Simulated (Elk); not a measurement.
## Momentum density of AlCo (Pm-3m)

```
CELL_PARAMETERS angstrom
2.81940 0.00000 0.00000
0.00000 2.81940 0.00000
0.00000 0.00000 2.81940
ATOMIC_POSITIONS crystal
Al 0.00000 0.00000 0.00000
Co 0.50000 0.50000 0.50000
```

Computed, not measured; unless marked otherwise by LDA, all-electron APW+lo in Elk 11.2.3 with local patches, scalar-relativistic. k mesh 10×10×10, Fermi-Dirac smearing of 0.027 eV, RKmax 7.5. Cell and positions are as listed in the database, not relaxed. This phase needn't be the one found at ambient conditions.

The momentum density of the 24 electrons in bands (cores left out) is summed up to 8 bohr⁻¹ and integrated over planes: J(p) = ∬ ρ(p) d²p⊥, in electrons a cell per bohr⁻¹, impulse approximation, no correlation correction.

**Question.** What are the directional profiles (Cartesian directions)?

**Answer.** 

```
p (bohr⁻¹)  J[100]  J[110]  J[111]
      0.00   6.578   6.831   7.022
      0.25   6.543   6.649   6.667
      0.50   6.058   6.065   5.965
      0.75   5.048   5.020   5.055
      1.00   4.135   4.052   4.035
      1.25   3.523   3.418   3.418
      1.50   2.955   2.923   2.934
      1.75   2.438   2.509   2.501
      2.00   2.077   2.130   2.130
      2.25   1.868   1.800   1.761
      2.50   1.576   1.499   1.479
      2.75   1.245   1.223   1.245
      3.00   0.955   1.012   1.013
      3.25   0.797   0.813   0.825
      3.50   0.689   0.652   0.651
      3.75   0.554   0.535   0.516
      4.00   0.422   0.427   0.426
```

**Question.** How many electrons have |p| along the first direction under 4 bohr⁻¹?

**Answer.** Twice the area under J[100] is 21.98 (the cutoff trims the planes, and the coarse grid in p adds an error of a per cent or so) of 24; the rest lies at higher momentum, in the tails that orthogonality to the cores and any tightly bound shells give, or beyond the cutoff.

Caveats: this read-out of Elk was held against a second program or published values on a few crystals only; momentum cutoff trims the tails of tight shells; anisotropy of a metal carries mesh noise.

Cost: the Elk run behind this (2 atoms in its input, one SCF iteration) took 44 s on one thread of Arm Neoverse V1. The command was `OMP_NUM_THREADS=1 elk`. The host was shared with other jobs, which can slow a run.
